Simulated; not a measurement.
# A series in volume scale on TiRh

All results are calculated. Periodic Kohn-Sham DFT of a crystal at fixed atoms, scaled to volume_scale times the given cell; pressure positive in compression, energy less spherical unpolarised free atoms, largest_vzz the field gradient of largest size among the nuclei.

The cell before it is scaled or strained (space group P4/mmm, No. 123):
```
cell vectors (Å)
   2.9880     0.0000     0.0000
   0.0000     2.9880     0.0000
   0.0000     0.0000     3.3500
atoms (fractions of the cell vectors)
Ti  0.50000  0.50000  0.50000
Rh  0.00000  0.00000  0.00000
```

Settings of every row: method all-electron LAPW; functional PBE; relativity scalar; k mesh 11x11x10; filling fermi-dirac; smearing width 0.05 eV; basis error target 1 meV/atom; nucleus gaussian.

Atom start moment: 0 on all atoms.

```csv
row,volume scale,V (Å³/atom),energy less free atoms (eV/atom),pressure (GPa)
1,0.9405,14.065,-7.6969,14.018
2,0.97,14.506,?,?
3,1,14.955,-7.7353,0.525
4,1.03,15.403,-7.7291,-4.793
5,1.06,15.852,-7.7092,-9.307
```

Question: what energy less free atoms and pressure should row 2 give?

Worked fit of energy less free atoms. Take u = (V_r/V)^(2/3) − 1 with V_r = 15.179 Å³ an atom, which is twice the finite (Eulerian) strain; such expansions in the strain, on which the Birch-Murnaghan equation of state is built, carry the rest volume and the bulk modulus. The shown rows have u = 0.05213, 0.00996, -0.00972, -0.02851. Least squares give energy less free atoms = −7.73408 − 0.3128 × u + 19.678 × u² eV/atom; a straight line predicts inner rows, each left out in turn, worse (root mean square 0.019 against 0.00016 eV/atom). The rows lie off it by 0.0000, -0.0001, 0.0001, 0.0000. Its lowest point lies at u = 0.0079, or V = 15 Å³ an atom, and the curvature there gives the bulk modulus at fixed shape and fractions, B = (4/9)(1 + u)² E″(u)/V = 190 GPa. Letting shape and atoms relax would as a rule lower it, by much in layered, chain or molecular crystals. The withheld row has u = 0.0307, so the fit gives −7.73408 − 0.3128 × (0.0307) + 19.678 × (0.0307)² = -7.7251 eV/atom.

The calculation gave -7.7253 eV/atom. The fit lies 0.0002 eV/atom (0.52 % of the column's range) above it; its largest miss of a shown row is 0.0001 eV/atom.

Worked fit of pressure. Take u = (V_r/V)^(2/3) − 1 with V_r = 15.179 Å³ an atom, which is twice the finite (Eulerian) strain; such expansions in the strain, on which the Birch-Murnaghan equation of state is built, carry the rest volume and the bulk modulus. The shown rows have u = 0.05213, 0.00996, -0.00972, -0.02851. Least squares give pressure = −2.2442 + 270.396 × u + 797.05 × u² GPa; a straight line predicts inner rows, each left out in turn, worse (root mean square 0.79 against 0.0085 GPa). The rows lie off it by 0.000, -0.003, 0.004, -0.002. The pressure vanishes at u = 0.0081, or V = 15 Å³ an atom, and there the bulk modulus at fixed shape and fractions is B = −V dP/dV = (2/3)(1 + u) dP/du = 190 GPa. Letting shape and atoms relax would as a rule lower it, by much in layered, chain or molecular crystals. The withheld row has u = 0.0307, so the fit gives −2.2442 + 270.396 × (0.0307) + 797.05 × (0.0307)² = 6.808 GPa.

The calculation gave 6.784 GPa. The fit lies 0.024 GPa (0.1 % of the column's range) above it; its largest miss of a shown row is 0.004 GPa.

Timing: 5 timed runs behind this (inputs of 2 atoms) took 21 to 27 s of wall time each (median 24 s), on one thread (processor not recorded). The program was a development build.
